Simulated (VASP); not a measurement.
Input of a VASP 6.6.1 run:

Contents of POSCAR:

```
Sc2InC
1.0
    3.3757860000      0.0007400000     -0.0145660000
   -1.6872530000      2.9610230000     -0.0168480000
   -0.0666380000     -0.1274800000     14.9076960000
In Sc C
2 4 2
Cartesian
   -0.0495518335      1.8786520001     11.1646846667
    1.6714468335      0.9556309999      3.7115973333
   -0.0275565989      1.9207293811      6.2440947395
   -0.0049090681      1.9640546191      1.1775785938
    1.6268040681      0.8702283809     13.6987034062
    1.6494515989      0.9135536189      8.6321872605
    0.0000000000      0.0000000000      0.0000000000
   -0.0333190000     -0.0637400000      7.4538480000
```

File INCAR.step1:

```
PREC     = Accurate       # precision mode
ENCUT    = 520            # plane-wave cutoff, eV
EDIFF    = 1E-6           # SCF threshold, eV
ISMEAR   = 0              # smearing method
SIGMA    = 0.05           # smearing width, eV
LREAL    = F              # projectors in reciprocal space
LASPH    = T              # aspherical terms in the spheres
NELM     = 60             # most SCF steps
ALGO     = Normal         # electronic algorithm
ISIF     = 2              # what is computed and relaxed
LWAVE    = F              # write WAVECAR
LCHARG   = T              # write CHGCAR
LMAXMIX  = 4              # l up to which the mixer works
GGA      = RE             # functional
IVDW     = 4              # dispersion correction
NBANDS   = 49             # bands
```

File KPOINTS.step1:

```
Automatic mesh
0
Gamma
  9 9 2
```

The input INCAR.step2:

```
PREC     = Accurate       # precision mode
ENCUT    = 520            # plane-wave cutoff, eV
EDIFF    = 1E-6           # SCF threshold, eV
ISMEAR   = -5             # smearing method
SIGMA    = 0.05           # smearing width, eV
LREAL    = F              # projectors in reciprocal space
LASPH    = T              # aspherical terms in the spheres
NELM     = 60             # most SCF steps
ALGO     = Normal         # electronic algorithm
ISIF     = 2              # what is computed and relaxed
LWAVE    = F              # write WAVECAR
LCHARG   = F              # write CHGCAR
LMAXMIX  = 4              # l up to which the mixer works
GGA      = RE             # functional
IVDW     = 4              # dispersion correction
LORBIT   = 10             # projections on sites
NBANDS   = 49             # bands
NEDOS    = 2001           # points of the DOS
ICHARG   = 11             # starting density
```

KPOINTS.step2

```
Automatic mesh
0
Gamma
  14 14 3
```

Potentials or basis: VASP PAW PBE potentials, release 64 (In_d, Sc_sv, C).

Launch:

```bash
$ cat potpaw_PBE.64/In_d/POTCAR potpaw_PBE.64/Sc_sv/POTCAR potpaw_PBE.64/C/POTCAR > POTCAR
$ cp INCAR.step1 INCAR
$ cp KPOINTS.step1 KPOINTS
$ mpirun -np 1 vasp_std > vasp.out
$ cp INCAR.step2 INCAR
$ cp KPOINTS.step2 KPOINTS
$ mpirun -np 1 vasp_std > vasp.out
```

(1) What does it give for the Hirshfeld charges?

(2) What does it give for the dispersion energy per atom?

Answers

(1) In -0.10; Sc +0.40; C -0.70 e.

(2) -0.460 eV.

The VASP run behind this (8 atoms in its input) took 20 min on one MPI rank of Intel Xeon 6975P-C (Granite Rapids). The host was shared, so the time is rough.
